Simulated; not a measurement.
Input for the program (plane-wave DFT, PAW):

```yaml
crystal:
  lattice:
    - [0.0, 2.9235416567, 2.9235416567]
    - [2.9235416567, 0.0, 2.9235416567]
    - [2.9235416567, 2.9235416567, 0.0]
  atoms:
    - { symbol: Sc, position: [0.5, 0.5, 0.5] }
    - { symbol: Bi, position: [0.0, 0.0, 0.0] }
basis:
  ecutwfc: 420
kpoints:
  mp_grid: { grid: [12, 12, 12] }
hamiltonian:
  xc: pbe
scf:
  occupations: { method: gaussian, width: 0.1 }
output:
  forces: true
  stress: true
  eigenvalues: true
```

Run as
```bash
dft run input.yaml --threads 1 --pin off --max-ram 1331MiB --backend cpu --events-out ev --progress --plain --runs-dir out
```

These are results of DFT PBE, scalar-relativistic, plane waves, PAW, not measurements.

Abridged output:

```
Pseudopotentials: kind: paw
Pseudopotential: Sc, paw, valence charge 11, recommended cutoff 420 eV (normal)
Pseudopotential: Bi, paw, valence charge 15, recommended cutoff 420 eV (normal)
Functional definition: PBE
Crystal: 2 atoms, lattice volume = 49.976 Å³
Basis set: ecut = 420 eV, 941 PW (Γ), exchange–correlation on 60×60×60 points (8 copies of the dense FFT grid, shifted against one another)
Bands: 17, of which v1, the nominal top of the filled ones, is band 13 counted from 1 (12 counted from 0)
Symmetry: 48 space group operations
Space group: Fm-3m (ITA 225), of the structure as read, at distance tolerance 3.7e-5 Å
k-points: 72 of 1728
Initial density: superposition of atomic densities (neutral atoms: chi_scale 0, normalization atom), corrected by the library's trained network
Initial wavefunctions: pseudopotential atomic-orbital guess
Functional: x = pbe(κ = 0.804, μ = 0.21951497), c = pbe(β = 0.06672455)
SCF iter   1: F=—  HF=-14533.632304 eV  |F-HF|=—  |Δ(HF+E_count)|=         —  Δρ=2.19e-3  dr2=4.84e-3  ethr=1.77e-3  ⟨swp⟩=4.4  Hψ=5189  notcnv=0
SCF iter   2: F=—  HF=-14533.631738 eV  |F-HF|=—  |Δ(HF+E_count)|=   5.66e-4  Δρ=6.16e-4  dr2=2.74e-4  ethr=1.86e-5  ⟨swp⟩=1.9  Hψ=1993  notcnv=0
SCF iter   3: F=—  HF=-14533.631766 eV  |F-HF|=—  |Δ(HF+E_count)|=   2.80e-5  Δρ=1.88e-4  dr2=8.88e-6  ethr=1.05e-6  ⟨swp⟩=2.1  Hψ=1536  notcnv=0
SCF iter   4: F=—  HF=-14533.631777 eV  |F-HF|=—  |Δ(HF+E_count)|=   1.10e-5  Δρ=4.65e-5  dr2=5.99e-7  ethr=3.41e-8  ⟨swp⟩=2.1  Hψ=1982  notcnv=0
SCF iter   5: F=-14533.631778 eV  HF=-14533.631778 eV  |F-HF|=1.29e-8  |Δ(HF+E_count)|=   5.87e-7  Δρ=7.43e-6  dr2=1.41e-8  ethr=2.30e-9  ⟨swp⟩=2.0  Hψ=1901  notcnv=0
SCF iter   6: F=-14533.631778 eV  HF=-14533.631778 eV  |F-HF|=4.37e-11  |Δ(HF+E_count)|=   1.79e-8  Δρ=6.30e-7  dr2=1.56e-10  ethr=5.43e-11  ⟨swp⟩=2.2  Hψ=4698  notcnv=0
SCF 1 converged in 6 iterations: F = -14533.631778 eV  dr2 = 1.56e-10
SCF converged after 6 iterations
Free energy (F): -14533.631778 eV
Harris-Foulkes:  -14533.631778 eV  (|F-HF|=4.37e-11)
Internal energy: -14533.629519 eV  (E = F + TS)
E sigma→0 (E₀):  -14533.630648 eV
Entropy (-TS):   -0.002259 eV (-1.129 meV/atom)
Fermi energy:    12.066334 eV
--- Per-component energies (eV) ---
  E_band       = -214.717911
  E_kinetic    = 569.163964
  E_local      = -2194.943163  (includes V_loc(G=0)·N_el)
  E_nonlocal   = 640.338761
  E_hartree    = 724.628032
  E_xc         = -257.044256
  E_vxc        = -275.717736  (∫ρ·V_xc dr)
  E_paw        = -11619.591641  (= ΣΔE_a)
  E_vpaw       = -402.814819  (= ΣTr[D̂ρ^β])
  E_aug_tail   = -0.000413  (compensation charges beyond the density's cutoff)
  E_ewald      = -2396.180803
  E_smearing   = -0.002259  (= −TS)
--- Forces (eV/Å), atoms counted from 1 ---
  atom   1  Sc     0.00000000     0.00000000     0.00000000
  atom   2  Bi     0.00000000     0.00000000     0.00000000
--- Stress (GPa, compression-positive) ---
        6.605347       0.000000       0.000000
        0.000000       6.605347       0.000000
        0.000000       0.000000       6.605347
  P = ⅓ Tr σ = 6.6053 GPa (66.053 kbar)
--- Band table (eV; the first three rows and the last of 72) ---
  k-point 0: bands = ["-37.8476", "-16.4874", "-16.4874", "-16.4874", "-10.1870", "-10.1870", "-10.1208", "-10.1208", "-10.1208", "0.0614", "12.8204", "12.8204", "12.8204", "13.2885", "13.2885", "13.5469", "13.5469"]
  k-point 1: bands = ["-37.8474", "-16.4908", "-16.4888", "-16.4888", "-10.1841", "-10.1841", "-10.1200", "-10.1193", "-10.1193", "0.1364", "12.1315", "12.4707", "12.4707", "12.9803", "12.9803", "13.4815", "14.3209"]
  k-point 2: bands = ["-37.8468", "-16.5002", "-16.4925", "-16.4925", "-10.1763", "-10.1763", "-10.1178", "-10.1150", "-10.1150", "0.3535", "10.7913", "11.7604", "11.7604", "13.0980", "13.0980", "13.4725", "15.2421"]
  k-point 71: bands = ["-37.8440", "-16.5154", "-16.5145", "-16.5145", "-10.1843", "-10.1492", "-10.1067", "-10.1067", "-10.0794", "1.7119", "9.0231", "9.0231", "9.6579", "13.7772", "13.7772", "14.1746", "14.2449"]
```

The calculation finished and met its thresholds.

Spin–orbit coupling is left out, which can shift energies with elements as heavy as these.

The PBE single point behind this (2 atoms in its input) took 8.9 s (wall time) on one thread (processor not recorded). The program was a development build.
